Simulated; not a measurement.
MgRh: how the energy converges with the cutoff

MgRh, Pm-3m, a = 3.099 Å. The structure is a COD entry; whether it is the stable form wasn't checked. The program: PBEsol, PAW, cutoff varied, Γ-centred 14×14×14 mesh on 2 atoms, Gaussian smearing 0.10 eV; no spin polarisation. Single points at one geometry, the cutoff alone changed; ΔE is the energy at zero smearing over the run at 500 eV. The runs up to 350 eV lie under the cutoff recommended for these PAW datasets.

```
cutoff (eV)  ΔE (meV/atom)
        250              ?
        300         101.03
        350           7.27
        420           0.87
```

Question: Assume ΔE falls exponentially with the cutoff, fit y = ln ΔE against x, the cutoff in eV, to the other rows, and predict the missing value.

Answer: y = 4.615, 1.984, -0.139. Means x = 356.7, y = 2.1533; Σ(Δx)² = 7267, ΣΔxΔy = -283.5; the slope is their ratio. y = 16.07 − 0.03902 x, a factor of ten per 59 eV. At 250 eV this gives ΔE = 552.80 meV/atom. The run gave 880.19, a ratio of 0.63. Between neighbouring rows the decay runs from a factor of ten per 44 eV to one per 76 eV, so one exponential is only a rough guide. The fast fall gives way to a slow tail, so a fit to low cutoffs promises convergence too early.

Timing: 5 of the runs behind this (PBEsol single point; inputs of 2 atoms) needed 1.1 to 2.1 s of wall time each (median 1.4 s), on 2 threads (processor not recorded). The program was a development build.
